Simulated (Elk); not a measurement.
Wanted: the native input for an Elk 11.2.3 (patched build) run.

* Task: band structure
* Functional: PBEsol
* Potentials or basis: APW+lo
* rgkmax: 8
* k mesh: 6 × 6 × 3
* Occupations: fermi-dirac, width 0.05 eV
* Spin: no spin polarisation
* Band path: G-X-M-G-Z-R-A-Z
* Local orbitals added to the species files: ["S d", "Si d"]
* tasks: [0, 21]
* Muffin-tin radii: Zr 2.54, Si 2.14, S 2.14 bohr
* gmaxvr: 14
* lmaxapw: 10
* lmaxo: 10
* nrmtscf: 1.5
* nempty: 8
* epspot: 1e-06
* epsengy: 1e-05
* maxscl: 120
* tforce: yes

The system is ZrSiS.

```
Zr S Si
1.0
     3.54400    0.00000    0.00000
     0.00000    3.54400    0.00000
     0.00000    0.00000    8.05500
Zr S Si
2 2 2
Direct
  0.50000 0.00000 0.72750
  0.00000 0.50000 0.27250
  0.50000 0.00000 0.37800
  0.00000 0.50000 0.62200
  0.50000 0.50000 0.00000
  0.00000 0.00000 0.00000
```

The input as run:

elk.in

```
tasks
  0
  21

xctype
  22

rgkmax
  8.0

gmaxvr
  14.0

lmaxapw
  10

lmaxo
  10

nrmtscf
  1.5

nempty
  8

epspot
  1e-06

epsengy
  1e-05

maxscl
  120

stype
  3

swidth
  0.001837466

tforce
  .true.

plot1d
  8 80
  0.0 0.0 0.0
  0.0 0.5 0.0
  0.5 0.5 0.0
  0.0 0.0 0.0
  0.0 0.0 0.5
  0.0 0.5 0.5
  0.5 0.5 0.5
  0.0 0.0 0.5

sppath
  './'

avec
  6.69718938567 0.00000000000 0.00000000000
  0.00000000000 6.69718938567 0.00000000000
  0.00000000000 0.00000000000 15.22174393386

atoms
  3
  'Zr.in'
  2
  0.5000000000 0.0000000000 0.7275000000   0.000 0.000 0.000
  0.0000000000 0.5000000000 0.2725000000   0.000 0.000 0.000
  'S.in'
  2
  0.5000000000 0.0000000000 0.3780000000   0.000 0.000 0.000
  0.0000000000 0.5000000000 0.6220000000   0.000 0.000 0.000
  'Si.in'
  2
  0.5000000000 0.5000000000 0.0000000000   0.000 0.000 0.000
  0.0000000000 0.0000000000 0.0000000000   0.000 0.000 0.000

ngridk
  6 6 3
```

Zr.in

```
 'Zr'                                       : spsymb
 'zirconium'                                : spname
  -40.0000                                  : spzn
   166291.1793                              : spmass
  0.316228E-06    2.5400    45.9575    600    : rminsp, rmt, rmaxsp, nrmt
  14                                        : nstsp
   1   0   1   2.00000  T                   : nsp, lsp, ksp, occsp, spcore
   2   0   1   2.00000  T
   2   1   1   2.00000  T
   2   1   2   4.00000  T
   3   0   1   2.00000  T
   3   1   1   2.00000  T
   3   1   2   4.00000  T
   3   2   2   4.00000  T
   3   2   3   6.00000  T
   4   0   1   2.00000  F
   4   1   1   2.00000  F
   4   1   2   4.00000  F
   4   2   2   2.00000  F
   5   0   1   2.00000  F
   1                                        : apword
    0.1500   0  F                           : apwe0, apwdm, apwve
   0                                        : nlx
   5                                        : nlorb
   0   2                                    : lorbl, lorbord
    0.1500   0  F                           : lorbe0, lorbdm, lorbve
    0.1500   1  F
   1   2                                    : lorbl, lorbord
    0.1500   0  F                           : lorbe0, lorbdm, lorbve
    0.1500   1  F
   2   2                                    : lorbl, lorbord
    0.1500   0  F                           : lorbe0, lorbdm, lorbve
    0.1500   1  F
   0   2                                    : lorbl, lorbord
    0.1500   0  F                           : lorbe0, lorbdm, lorbve
   -2.0002   0  T
   1   2                                    : lorbl, lorbord
    0.1500   0  F                           : lorbe0, lorbdm, lorbve
   -1.1708   0  T
```

S.in

```
 'S'                                        : spsymb
 'sulphur'                                  : spname
  -16.0000                                  : spzn
   58450.91931                              : spmass
  0.500000E-06    2.1400    35.5775    400    : rminsp, rmt, rmaxsp, nrmt
   7                                        : nstsp
   1   0   1   2.00000  T                   : nsp, lsp, ksp, occsp, spcore
   2   0   1   2.00000  T
   2   1   1   2.00000  T
   2   1   2   4.00000  T
   3   0   1   2.00000  F
   3   1   1   2.00000  F
   3   1   2   2.00000  F
   1                                        : apword
    0.1500   0  F                           : apwe0, apwdm, apwve
   0                                        : nlx
  4    : nlorb
   0   2                                    : lorbl, lorbord
    0.1500   0  F                           : lorbe0, lorbdm, lorbve
    0.1500   1  F
   1   2                                    : lorbl, lorbord
    0.1500   0  F                           : lorbe0, lorbdm, lorbve
    0.1500   1  F
   0   2                                    : lorbl, lorbord
    0.1500   0  F                           : lorbe0, lorbdm, lorbve
   -0.6346   0  T
   2   2
    0.3000   0  F
    0.3000   1  F
```

Si.in

```
 'Si'                                       : spsymb
 'silicon'                                  : spname
  -14.0000                                  : spzn
   51196.73458                              : spmass
  0.534522E-06    2.1400    46.0261    400    : rminsp, rmt, rmaxsp, nrmt
   7                                        : nstsp
   1   0   1   2.00000  T                   : nsp, lsp, ksp, occsp, spcore
   2   0   1   2.00000  T
   2   1   1   2.00000  T
   2   1   2   4.00000  T
   3   0   1   2.00000  F
   3   1   1   1.00000  F
   3   1   2   1.00000  F
   1                                        : apword
    0.1500   0  F                           : apwe0, apwdm, apwve
   0                                        : nlx
  3    : nlorb
   0   2                                    : lorbl, lorbord
    0.1500   0  F                           : lorbe0, lorbdm, lorbve
    0.1500   1  F
   1   2                                    : lorbl, lorbord
    0.1500   0  F                           : lorbe0, lorbdm, lorbve
    0.1500   1  F
   2   2
    0.3000   0  F
    0.3000   1  F
```

Potentials or basis: APW+lo.

Launch:

```bash
$ OMP_NUM_THREADS=8 elk
```

Results of the run:

| Item | Value |
| --- | --- |
| Largest force | 0.252 eV/Å |
| Band gap along the path | none (metal or under the smearing width) |

Caveat: forces at this basis size can be off by some per cent; some core charge leaks from the spheres.

It took 33 s on 8 threads of Arm Neoverse V1, on a shared host, peak memory 0.69 GiB.
